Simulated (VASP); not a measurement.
**MnPt: relaxation of cell and atoms with PBE+D3(BJ)**

The system is MnPt.

```xyz
2
Lattice="2.8300 0.0000 0.0000 0.0000 2.8300 0.0000 0.0000 0.0000 3.6600" Properties=species:S:1:pos:R:3 pbc="T T T"
Pt    1.4150    1.4150    1.8300
Mn    0.0000    0.0000    0.0000
```

| Item | Value |
| --- | --- |
| Program | VASP 6.6.1 |
| Task | relaxation of cell and atoms |
| Functional | PBE |
| Dispersion | D3(BJ) |
| Potentials or basis | VASP PAW PBE potentials, release 64 (Pt, Mn_pv) |
| Cutoff | 600 eV |
| k mesh | 9 × 9 × 7 |
| Occupations | fermi-dirac, width 0.05 eV |
| Spin | collinear spin, ferromagnetic start |
| Starting moments | [0.0, 4.0] μB |
| Further INCAR settings | ALGO = Normal; EDIFF = 1e-06; IBRION = 2; EDIFFG = -0.01; NSW = 40; ISIF = 3 |

```json
{"Relaxed volume": "14.68 Å³/atom", "Relaxed cell": "a = 2.925 Å, b = 2.925 Å, c = 3.431 Å, α = 90.00°, β = 90.00°, γ = 90.00°", "Space group after relaxing (to 0.05 Å)": "P4/mmm (No. 123)", "Energy gained by relaxing": "17.2 meV/atom", "Ionic steps": "10", "Pressure after relaxing": "0.0 GPa", "Band gap on the k mesh": "none (metal or under the smearing width)", "Net moment": "4.41 μB per cell", "Site moments": "Pt +0.41; Mn +3.84 μB", "Valence electrons inside the program's atomic spheres": "Pt 9.37; Mn 11.52", "Dispersion energy per atom": "-0.503 eV"}
```

Step by step:
```csv
step,energy change (eV),largest force (eV/Å),pressure (GPa),volume (Å³)
1,0.0000,0.0000,-1.40,29.31
2,-0.0081,0.0000,2.35,28.77
3,-0.0081,0.0000,2.44,28.76
4,-0.0153,0.0000,2.17,28.86
5,-0.0318,0.0000,1.29,29.11
6,-0.0082,0.0000,-0.56,29.51
7,-0.0339,0.0000,0.87,29.22
8,-0.0339,0.0000,0.84,29.22
9,-0.0342,0.0000,-0.41,29.43
10,-0.0343,0.0000,-0.01,29.36
```

Final structure:
```
CELL_PARAMETERS angstrom
2.92483 0.00000 0.00000
0.00000 2.92483 0.00000
0.00000 0.00000 3.43150
ATOMIC_POSITIONS crystal
Pt 0.50000 0.50000 0.50000
Mn 0.00000 0.00000 0.00000
```

Levels at points of the mesh, in eV from the Fermi level:
Spin up:
```
           k point  band 10  band 11  band 12  band 13  band 14  band 15  band 16  band 17
(0.00, 0.00, 0.00)    -2.34    -1.38    -0.58    -0.31    -0.31     4.31     9.15     9.15
```
Spin down:
```tsv
k point	band 6	band 7	band 8	band 9	band 10	band 11	band 12	band 13
(0.00, 0.00, 0.00)	-5.30	-2.49	-2.49	-1.62	0.82	1.73	2.40	2.54
```

Wall time 5.5 min on 1 thread of Intel(R) Xeon(R) Platinum 8375C CPU @ 2.90GHz (Ice Lake), on a shared host, peak memory 0.22 GiB.

Caveat: pairwise dispersion overbinds metals, which lowers pressure and volume. Spin-orbit coupling is left out, which matters for the levels of Pt.
